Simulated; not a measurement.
# SiC (Moissanite 3C) (F-43m): further runs

Runs on SiC (Moissanite 3C). Level: PBE. Tasks: relaxation of cell and atoms.

All numbers are computed with an electronic-structure code; they aren't measurements. Logs are shortened: lines on timing, memory, paths and dates and some standing lists are left out, and cuts for length are marked.

## Step 1: Starting point

The structure is cubic, space group F-43m (No. 216). Conventional cell: a = 4.358 Å, b = 4.358 Å, c = 4.358 Å, α = 90.00°, β = 90.00°, γ = 90.00°. Si (site symmetry -43m) has 4 C at 1.89 Å as nearest neighbours. C (site symmetry -43m) has 4 Si at 1.89 Å as nearest neighbours.

## Step 2: Relaxation of cell and atoms, PBE

input.yaml

```yaml
crystal:
  lattice:
    - [0.0, 2.179, 2.179]
    - [2.179, 0.0, 2.179]
    - [2.179, 2.179, 0.0]
  atoms:
    - { symbol: Si, position: [0.0, 0.0, 0.0] }
    - { symbol: C, position: [0.75, 0.75, 0.75] }
hamiltonian:
  xc: pbe
  pseudopotentials: { kind: paw }
kpoints:
  mp_grid: { grid: [10, 10, 10] }
scf:
  occupations: { method: fermi_dirac, width: 0.05 }
output:
  forces: true
  stress: true
  eigenvalues: true
  write_density: true
  write_potential: true
  elf: true
  volumetric_format: npy
relax:
  f_tol: 0.01
  max_steps: 40
  cell: { stress_tol: 0.05 }
```

Potentials or basis: built-in PAW.

Started as:

```sh
$ dft run input.yaml --threads 2 --pin off --max-ram 5632MiB --backend cpu --events-out ev --progress --plain --runs-dir out
```

Output:

```text
Warning: RAYON_NUM_THREADS=2 ignored (pool sized by the plan → 2); use --threads N
Engine: dft, aarch64-unknown-linux-gnu
Pseudopotentials: kind: paw
Pseudopotential: Si, paw, valence charge 4, recommended cutoff 420 eV (normal), Si.paw
Pseudopotential: C, paw, valence charge 4, recommended cutoff 420 eV (normal), C.paw
Functional definition: PBE
  parameter kappa = 0.804
  parameter beta = 0.06672455060314922
  exchange = pbe_x(kappa = kappa, mu = beta*pi^2/3)
  correlation = pbe_c(beta = beta)
Crystal: 2 atoms, lattice volume = 20.692 Å³
Basis set: ecut = 420 eV, 411 PW (Γ), exchange–correlation on 48×48×48 points (8 copies of the dense FFT grid, shifted against one another)
Bands: 8, of which v1, the nominal top of the filled ones, is band 4 counted from 1 (3 counted from 0)
Symmetry: 24 space group operations
Space group: F-43m (ITA 216), of the structure as read, at distance tolerance 2.7e-5 Å
k-points: 47 of 1000 (time reversal used)
Non-local potential: Si, projectors of the file, l = 0: 2, l = 1: 2, l = 2: 2
Non-local potential: C, projectors of the file, l = 0: 2, l = 1: 2, l = 2: 1
PAW form: soft (Blöchl's): semilocal exchange-correlation on the pseudo side does not see the compensation charge
PAW one-centre angular grid: Si, 110 points (default); XC on 64 Gauss nodes
PAW one-centre angular grid: C, 110 points (default); XC on 64 Gauss nodes
Initial density: superposition of atomic densities (neutral atoms: chi_scale 0, normalization atom), corrected by the library's trained network
Initial wavefunctions: pseudopotential atomic-orbital guess
Functional: x = pbe(κ = 0.804, μ = 0.2195149727645171), c = pbe(β = 0.06672455060314922)
SCF iter   1: F=—  HF=-887.157013 eV  |F-HF|=—  |Δ(HF+E_count)|=         —  Δρ=2.27e-3  dr2=1.09e-3  ethr=1.77e-3  ⟨swp⟩=5.6  Hψ=3058  notcnv=0
preconditioner: auto → none  [insulator: Δε(μ)=1.336 eV  Ē_g=14.040 eV  σ=0.050 eV  W_gap=1.00  n_scr=0 (ndim 8)  ℏωp=23.1 eV  f_vac=0.000  D(μ)=0.00/eV (n_scr^D=0)  ε∞_Penn≈3.7]
SCF iter   2: F=—  HF=-887.156951 eV  |F-HF|=—  |Δ(HF+E_count)|=   6.25e-5  Δρ=8.51e-4  dr2=9.47e-5  ethr=1.37e-5  ⟨swp⟩=2.0  Hψ=883  notcnv=0
SCF iter   3: F=—  HF=-887.156961 eV  |F-HF|=—  |Δ(HF+E_count)|=   1.01e-5  Δρ=3.62e-4  dr2=6.64e-6  ethr=1.18e-6  ⟨swp⟩=2.6  Hψ=558  notcnv=0
SCF iter   4: F=—  HF=-887.156988 eV  |F-HF|=—  |Δ(HF+E_count)|=   2.67e-5  Δρ=4.22e-5  dr2=3.35e-7  ethr=8.30e-8  ⟨swp⟩=2.1  Hψ=551  notcnv=0
iter 5 did not close the SCF: its close was put off for the readings that it lacked (scf_convergence_deferred on its scf_iter line)
SCF iter   5: F=-887.156988 eV  HF=-887.156988 eV  |F-HF|=1.51e-9  |Δ(HF+E_count)|=   1.27e-7  Δρ=3.00e-6  dr2=9.58e-10  ethr=4.19e-9  ⟨swp⟩=2.2  Hψ=543  notcnv=0
SCF iter   6: F=-887.156988 eV  HF=-887.156988 eV  |F-HF|=3.68e-11  |Δ(HF+E_count)|=   2.24e-9  Δρ=3.63e-7  dr2=1.33e-11  ethr=1.20e-11  ⟨swp⟩=4.5  Hψ=1685  notcnv=0
SCF 1 converged in 6 iterations: F = -887.156988 eV  dr2 = 1.33e-11
relax step   1: F+E_penalty+E_count = -887.15698784 eV  Δ(F+E_penalty+E_count) = +0.000e0 eV  max|allowed force component| = 4.071e-16 eV/Å  Δτ_max = 0.0000 Å  P = +3.270 GPa  Ω = 20.692 Å³  (6 SCF iters, accepted)
Crystal: 2 atoms, lattice volume = 20.854 Å³
Initial density: handed on by an earlier stage of this run
Initial wavefunctions: those handed on with the density
iter 1 solved again at ethr=1.25e-5 eV; its pass at ethr=3.10e-3 eV (dr2=9.99e-4 eV) is discarded
SCF iter   1: F=—  HF=-887.159409 eV  |F-HF|=—  |Δ(HF+E_count)|=         —  Δρ=1.95e-3  dr2=9.82e-4  ethr=1.25e-5  ⟨swp⟩=1.0  Hψ=3101  notcnv=0
preconditioner: auto → none  [insulator: Δε(μ)=1.343 eV  Ē_g=13.967 eV  σ=0.050 eV  W_gap=1.00  n_scr=0 (ndim 8)  ℏωp=23.0 eV  f_vac=0.000  D(μ)=0.00/eV (n_scr^D=0)  ε∞_Penn≈3.7]
SCF iter   2: F=—  HF=-887.159120 eV  |F-HF|=—  |Δ(HF+E_count)|=   2.89e-4  Δρ=4.98e-4  dr2=4.38e-5  ethr=1.23e-5  ⟨swp⟩=2.5  Hψ=544  notcnv=0
SCF iter   3: F=—  HF=-887.159111 eV  |F-HF|=—  |Δ(HF+E_count)|=   9.86e-6  Δρ=1.48e-4  dr2=4.10e-6  ethr=5.48e-7  ⟨swp⟩=2.5  Hψ=538  notcnv=0
SCF iter   4: F=-887.159110 eV  HF=-887.159110 eV  |F-HF|=3.37e-8  |Δ(HF+E_count)|=   2.43e-7  Δρ=1.87e-5  dr2=4.73e-8  ethr=2.50e-9  ⟨swp⟩=6.2  Hψ=2134  notcnv=0
SCF 2 converged in 4 iterations: F = -887.159110 eV  dr2 = 4.73e-8
relax step   2: F+E_penalty+E_count = -887.15911039 eV  Δ(F+E_penalty+E_count) = -2.123e-3 eV  max|allowed force component| = 1.203e-16 eV/Å  Δτ_max = 0.0000 Å  P = +1.516 GPa  Ω = 20.854 Å³  energy of the carried Pulay correction = -2.895e-4 eV  (4 SCF iters, dr2 threshold 2.00e-7 eV, accepted)
Crystal: 2 atoms, lattice volume = 20.996 Å³
iter 1 solved again at ethr=9.45e-6 eV; its pass at ethr=3.10e-3 eV (dr2=7.56e-4 eV) is discarded
SCF iter   1: F=—  HF=-887.159766 eV  |F-HF|=—  |Δ(HF+E_count)|=         —  Δρ=1.69e-3  dr2=7.44e-4  ethr=9.45e-6  ⟨swp⟩=1.0  Hψ=3103  notcnv=0
preconditioner: auto → none  [insulator: Δε(μ)=1.352 eV  Ē_g=13.906 eV  σ=0.050 eV  W_gap=1.00  n_scr=0 (ndim 8)  ℏωp=22.9 eV  f_vac=0.000  D(μ)=0.00/eV (n_scr^D=0)  ε∞_Penn≈3.7]
SCF iter   2: F=—  HF=-887.159550 eV  |F-HF|=—  |Δ(HF+E_count)|=   2.16e-4  Δρ=4.42e-4  dr2=3.46e-5  ethr=9.30e-6  ⟨swp⟩=2.5  Hψ=544  notcnv=0
SCF iter   3: F=—  HF=-887.159540 eV  |F-HF|=—  |Δ(HF+E_count)|=   9.88e-6  Δρ=1.33e-4  dr2=3.32e-6  ethr=4.32e-7  ⟨swp⟩=2.5  Hψ=540  notcnv=0
SCF iter   4: F=-887.159540 eV  HF=-887.159540 eV  |F-HF|=3.04e-8  |Δ(HF+E_count)|=   7.43e-8  Δρ=1.72e-5  dr2=4.00e-8  ethr=2.50e-9  ⟨swp⟩=6.1  Hψ=2069  notcnv=0
SCF 3 converged in 4 iterations: F = -887.159540 eV  dr2 = 4.00e-8
relax step   3: F+E_penalty+E_count = -887.15953964 eV  Δ(F+E_penalty+E_count) = -4.293e-4 eV  max|allowed force component| = 8.095e-17 eV/Å  Δτ_max = 0.0000 Å  P = +0.030 GPa  Ω = 20.996 Å³  energy of the carried Pulay correction = -5.414e-4 eV  (4 SCF iters, dr2 threshold 2.00e-7 eV, accepted)
Initial wavefunctions: pseudopotential atomic-orbital guess (no wavefunctions were taken with the density)
iter 1 solved again at ethr=1.05e-7 eV; its pass at ethr=3.10e-3 eV (dr2=8.38e-6 eV) is discarded
SCF iter   1: F=—  HF=-887.160141 eV  |F-HF|=—  |Δ(HF+E_count)|=         —  Δρ=6.92e-5  dr2=1.91e-7  ethr=1.05e-7  ⟨swp⟩=3.0  Hψ=4117  notcnv=0
preconditioner: auto → none  [insulator: Δε(μ)=1.373 eV  Ē_g=13.913 eV  σ=0.050 eV  W_gap=1.00  n_scr=0 (ndim 8)  ℏωp=22.9 eV  f_vac=0.000  D(μ)=0.00/eV (n_scr^D=0)  ε∞_Penn≈3.7]
SCF iter   2: F=—  HF=-887.160143 eV  |F-HF|=—  |Δ(HF+E_count)|=   1.95e-6  Δρ=3.36e-5  dr2=4.49e-8  ethr=2.39e-9  ⟨swp⟩=2.1  Hψ=566  notcnv=0
SCF iter   3: F=—  HF=-887.160143 eV  |F-HF|=—  |Δ(HF+E_count)|=   1.05e-7  Δρ=8.14e-6  dr2=7.79e-9  ethr=5.61e-10  ⟨swp⟩=2.7  Hψ=568  notcnv=0
SCF iter   4: F=—  HF=-887.160143 eV  |F-HF|=—  |Δ(HF+E_count)|=   1.57e-9  Δρ=8.41e-7  dr2=4.36e-11  ethr=9.74e-11  ⟨swp⟩=2.5  Hψ=546  notcnv=0
SCF iter   5: F=-887.160143 eV  HF=-887.160143 eV  |F-HF|=7.96e-13  |Δ(HF+E_count)|=  9.58e-11  Δρ=1.20e-7  dr2=2.06e-12  ethr=1.00e-12  ⟨swp⟩=5.1  Hψ=1319  notcnv=0
SCF 4 converged in 5 iterations: F = -887.160143 eV  dr2 = 2.06e-12
relax step   4: F+E_penalty+E_count = -887.16014333 eV  Δ(F+E_penalty+E_count) = -6.037e-4 eV  max|allowed force component| = 8.558e-17 eV/Å  Δτ_max = 0.0000 Å  P = +0.077 GPa  Ω = 20.996 Å³  stress off target by 7.69e-2 GPa  SCF on the basis re-selected at this cell (its energy is not comparable with the rows above)  (5 SCF iters)
basis re-selected at this cell: Δ(F+E_penalty+E_count) = -6.037e-4 eV, ΔP = +0.047 GPa vs the last step (what re-selecting the basis moved, of the pressure what is left beyond the Pulay correction that the steps carried, after the strain that the cell walked since its last selection, with what the two solves' SCF thresholds leave and, on support functions, any second-order correction that the steps lacked; it is no measure of the basis error at this ecutwfc). This SCF's stress stands 7.69e-2 GPa from its target on what of the cell is left free (relax.cell.stress_tol is 5.00e-2 GPa) and its largest allowed force component is 8.56e-17 eV/Å (relax.f_tol is 1.00e-2 eV/Å): not within both, so this SCF does not close the relaxation
Crystal: 2 atoms, lattice volume = 21.003 Å³
iter 1 solved again at ethr=2.52e-8 eV; its pass at ethr=3.10e-3 eV (dr2=2.02e-6 eV) is discarded
SCF iter   1: F=—  HF=-887.160131 eV  |F-HF|=—  |Δ(HF+E_count)|=         —  Δρ=8.73e-5  dr2=1.98e-6  ethr=2.52e-8  ⟨swp⟩=1.0  Hψ=3097  notcnv=0
preconditioner: auto → none  [insulator: Δε(μ)=1.372 eV  Ē_g=13.909 eV  σ=0.050 eV  W_gap=1.00  n_scr=0 (ndim 8)  ℏωp=22.9 eV  f_vac=0.000  D(μ)=0.00/eV (n_scr^D=0)  ε∞_Penn≈3.7]
SCF iter   2: F=—  HF=-887.160132 eV  |F-HF|=—  |Δ(HF+E_count)|=   1.12e-6  Δρ=2.31e-5  dr2=9.63e-8  ethr=2.48e-8  ⟨swp⟩=2.4  Hψ=544  notcnv=0
SCF iter   3: F=-887.160132 eV  HF=-887.160132 eV  |F-HF|=1.29e-9  |Δ(HF+E_count)|=   2.84e-8  Δρ=6.79e-6  dr2=8.73e-9  ethr=1.85e-10  ⟨swp⟩=7.0  Hψ=1653  notcnv=0
SCF 5 converged in 3 iterations: F = -887.160132 eV  dr2 = 8.73e-9
relax step   5: F+E_penalty+E_count = -887.16013202 eV  Δ(F+E_penalty+E_count) = +1.130e-5 eV  max|allowed force component| = 9.252e-17 eV/Å  Δτ_max = 0.0000 Å  P = +0.002 GPa  Ω = 21.003 Å³  energy of the carried Pulay correction = -1.311e-5 eV  (3 SCF iters, dr2 threshold 1.48e-8 eV, accepted)
iter 1 solved again at ethr=1.10e-7 eV; its pass at ethr=3.10e-3 eV (dr2=8.84e-6 eV) is discarded
SCF iter   1: F=—  HF=-887.160151 eV  |F-HF|=—  |Δ(HF+E_count)|=         —  Δρ=6.90e-6  dr2=8.31e-9  ethr=1.10e-7  ⟨swp⟩=3.0  Hψ=4114  notcnv=0
preconditioner: auto → none  [insulator: Δε(μ)=1.373 eV  Ē_g=13.910 eV  σ=0.050 eV  W_gap=1.00  n_scr=0 (ndim 8)  ℏωp=22.9 eV  f_vac=0.000  D(μ)=0.00/eV (n_scr^D=0)  ε∞_Penn≈3.7]
SCF iter   2: F=—  HF=-887.160152 eV  |F-HF|=—  |Δ(HF+E_count)|=   1.01e-6  Δρ=3.74e-6  dr2=2.05e-9  ethr=1.04e-10  ⟨swp⟩=2.1  Hψ=551  notcnv=0
SCF iter   3: F=—  HF=-887.160152 eV  |F-HF|=—  |Δ(HF+E_count)|=  3.85e-10  Δρ=1.66e-6  dr2=6.50e-10  ethr=2.56e-11  ⟨swp⟩=2.2  Hψ=527  notcnv=0
SCF iter   4: F=—  HF=-887.160152 eV  |F-HF|=—  |Δ(HF+E_count)|=  1.95e-10  Δρ=3.76e-7  dr2=2.44e-11  ethr=8.12e-12  ⟨swp⟩=2.3  Hψ=548  notcnv=0
SCF iter   5: F=-887.160152 eV  HF=-887.160152 eV  |F-HF|=1.14e-13  |Δ(HF+E_count)|=  2.27e-12  Δρ=9.68e-8  dr2=1.49e-12  ethr=1.00e-12  ⟨swp⟩=5.0  Hψ=1315  notcnv=0
SCF 6 converged in 5 iterations: F = -887.160152 eV  dr2 = 1.49e-12
relax step   6: F+E_penalty+E_count = -887.16015199 eV  Δ(F+E_penalty+E_count) = -1.997e-5 eV  max|allowed force component| = 7.401e-17 eV/Å  Δτ_max = 0.0000 Å  P = +0.002 GPa  Ω = 21.003 Å³  stress off target by 2.22e-3 GPa  SCF on the basis re-selected at this cell (its energy is not comparable with the rows above)  (5 SCF iters)
basis re-selected at this cell: Δ(F+E_penalty+E_count) = -1.997e-5 eV, ΔP = +0.001 GPa vs the last step (what re-selecting the basis moved, of the pressure what is left beyond the Pulay correction that the steps carried, after the strain that the cell walked since its last selection, with what the two solves' SCF thresholds leave and, on support functions, any second-order correction that the steps lacked; it is no measure of the basis error at this ecutwfc). This SCF's stress stands 2.22e-3 GPa from its target on what of the cell is left free (relax.cell.stress_tol is 5.00e-2 GPa) and its largest allowed force component is 7.40e-17 eV/Å (relax.f_tol is 1.00e-2 eV/Å): within both
SCF converged after 5 iterations
Free energy (F): -887.160152 eV
Harris-Foulkes:  -887.160152 eV  (|F-HF|=1.14e-13)
Internal energy: -887.160152 eV  (E = F + TS)
E sigma→0 (E₀):  -887.160152 eV
Entropy (-TS):   -0.000000 eV (-0.000 meV/atom)
Fermi energy:    9.998327 eV
--- Per-component energies (eV) ---
  E_band       = 27.508510
  E_kinetic    = 134.918064
  E_local      = -105.318074  (includes V_loc(G=0)·N_el)
  E_nonlocal   = 51.664427
  E_hartree    = 32.204351
  E_xc         = -105.236965
  E_vxc        = -109.023164  (∫ρ·V_xc dr)
  E_paw        = -612.021474  (= ΣΔE_a)
  E_vpaw       = -9.141454  (= ΣTr[D̂ρ^β])
  E_aug_tail   = 0.000011  (compensation charges beyond the density's cutoff)
  E_ewald      = -283.370492
  E_smearing   = -0.000000  (= −TS)
  E_closure    = 0.000000  (closes the sum)
  Σ components = -887.160152   (vs F -887.160152, Δ=0.00e0)
--- Forces (eV/Å), atoms counted from 1 ---
  atom   1  Si    -0.00000000    -0.00000000     0.00000000
  atom   2  C      0.00000000     0.00000000    -0.00000000
  max |Σ_I F_I| component: 7.40e-17 eV/Å
--- Stress (GPa, compression-positive) ---
        0.002223      -0.000000      -0.000000
       -0.000000       0.002223       0.000000
       -0.000000       0.000000       0.002223
  P = ⅓ Tr σ = 0.0022 GPa (0.022 kbar)
--- Band table (eV; the first three rows and the last of 47) ---
  k-point 0: bands = ["-5.9943", "9.2929", "9.2929", "9.2929", "15.3326", "16.4996", "16.4996", "16.4996"]
  k-point 1: bands = ["-5.8012", "8.2859", "9.1596", "9.1596", "15.6208", "16.7402", "16.7402", "16.7496"]
  k-point 2: bands = ["-5.2308", "6.1803", "8.8537", "8.8537", "15.3575", "17.1016", "17.1016", "17.9282"]
  k-point 46: bands = ["-0.8456", "2.1836", "4.5597", "4.7767", "13.9577", "17.2491", "19.1945", "20.3620"]
--- Relaxed structure (4 steps of the walk, 4 accepted, 2 SCFs on fresh bases) ---
  F+E_penalty+E_count = -887.16015199 eV   max|allowed force component| = 7.401e-17 eV/Å   (the final SCF, on the basis selected at the relaxed cell)
  cell:  # Å, volume = 21.0031 Å³
    - [-8.407363854277721e-34, 2.189867588743921, 2.189867588743921]
    - [2.189867588743921, 4.1909434970566226e-33, 2.189867588743921]
    - [2.189867588743921, 2.189867588743921, 2.4839938660365997e-33]
  atoms:
    - { symbol: Si, position: [6.260671763535071e-34, -6.3343267254590135e-34, -6.039706877763245e-34] }
    - { symbol: C, position: [0.7499999999999999, 0.7499999999999999, 0.7499999999999999] }
```

Run time: 3.4 s. Hardware: 2 threads of Arm Neoverse V2, shared host; peak memory 0.28 GiB.

What came out:

| Quantity | Value |
| --- | --- |
| Free energy | -887.1602 eV |
| Relaxed volume | 10.50 Å³/atom |
| Relaxed cell | a = 3.097 Å, b = 3.097 Å, c = 3.097 Å, α = 60.00°, β = 60.00°, γ = 60.00° |
| Space group after relaxing (to 0.05 Å) | F-43m (No. 216) |
| Energy gained by relaxing | 1.6 meV/atom |
| Ionic steps | 6 |
| Pressure after relaxing | 0.0 GPa |
| Band gap on the k mesh | 1.37 eV, indirect (least direct gap 4.53 eV) |

Step by step:
```csv
step,energy change (eV),largest force (eV/Å),volume (Å³)
1,0.0000,0.0000,20.69
2,-0.0021,0.0000,20.85
3,-0.0026,0.0000,21.00
4,-0.0032,0.0000,21.00
5,-0.0031,0.0000,21.00
6,-0.0032,0.0000,21.00
```

Final structure:
```cif
data_structure
_symmetry_space_group_name_H-M 'P 1'
_symmetry_Int_Tables_number 1
_cell_length_a 3.0969
_cell_length_b 3.0969
_cell_length_c 3.0969
_cell_angle_alpha 60.000
_cell_angle_beta 60.000
_cell_angle_gamma 60.000
_cell_volume 21.00
loop_
_atom_site_label
_atom_site_type_symbol
_atom_site_fract_x
_atom_site_fract_y
_atom_site_fract_z
_atom_site_occupancy
Si1 Si 0.00000 0.00000 0.00000 1
C1 C 0.75000 0.75000 0.75000 1
```

Caveat: the plane-wave basis is chosen anew once the cell has moved, so the energies of steps on either side of that aren't comparable.

## Step 3: Relaxation of cell and atoms, PBE, target pressure 2 GPa, at which the enthalpy is minimised

Changes to input.yaml since step 2:

```diff
@@ -26,2 +26,2 @@
   max_steps: 40
-  cell: { stress_tol: 0.05 }
+  cell: { stress_tol: 0.05, p_target: 2.0 }
```

Potentials or basis: built-in PAW.

Started as:

```sh
$ dft run input.yaml --threads 2 --pin off --max-ram 5632MiB --backend cpu --events-out ev --progress --plain --runs-dir out
```

Run time: 2.3 s. Hardware: 2 threads of Arm Neoverse V2, shared host; peak memory 0.28 GiB.

It converged, with:

```
Free energy                                            : -887.1589 eV
Relaxed volume                                         : 10.40 Å³/atom
Relaxed cell                                           : a = 3.087 Å, b = 3.087 Å, c = 3.087 Å, α = 60.00°, β = 60.00°, γ = 60.00°
Space group after relaxing (to 0.05 Å)                 : F-43m (No. 216)
Energy change on relaxing (the enthalpy is what falls) : -1.0 meV/atom
Ionic steps                                            : 4
Pressure after relaxing                                : 2.0 GPa
Band gap on the k mesh                                 : 1.36 eV, indirect (least direct gap 4.54 eV)
```

Step by step:
```tsv
step	energy change (eV)	largest force (eV/Å)	volume (Å³)
1	0.0000	0.0000	20.69
2	-0.0010	0.0000	20.75
3	-0.0017	0.0000	20.81
4	-0.0019	0.0000	20.81
```

Final structure:
```
Si C
1.0
     0.00000    2.18307    2.18307
     2.18307    0.00000    2.18307
     2.18307    2.18307    0.00000
Si C
1 1
Direct
  0.00000 0.00000 0.00000
  0.75000 0.75000 0.75000
```

Levels at points of the mesh, in eV from the valence-band top:
```
             k point  band 2  band 3  band 4  band 5  band 6  band 7
  (0.00, 0.00, 0.00)    0.00    0.00    0.00    6.15    7.27    7.27
 (0.00, 0.00, -0.50)   -8.50   -1.05   -1.05    5.38    7.21    7.21
(0.00, -0.50, -0.50)   -7.78   -3.18   -3.18    1.36    4.31   13.95
```

Caveat: the plane-wave basis is chosen anew once the cell has moved, so the energies of steps on either side of that aren't comparable.

(Part 1 of 2 ends here.)
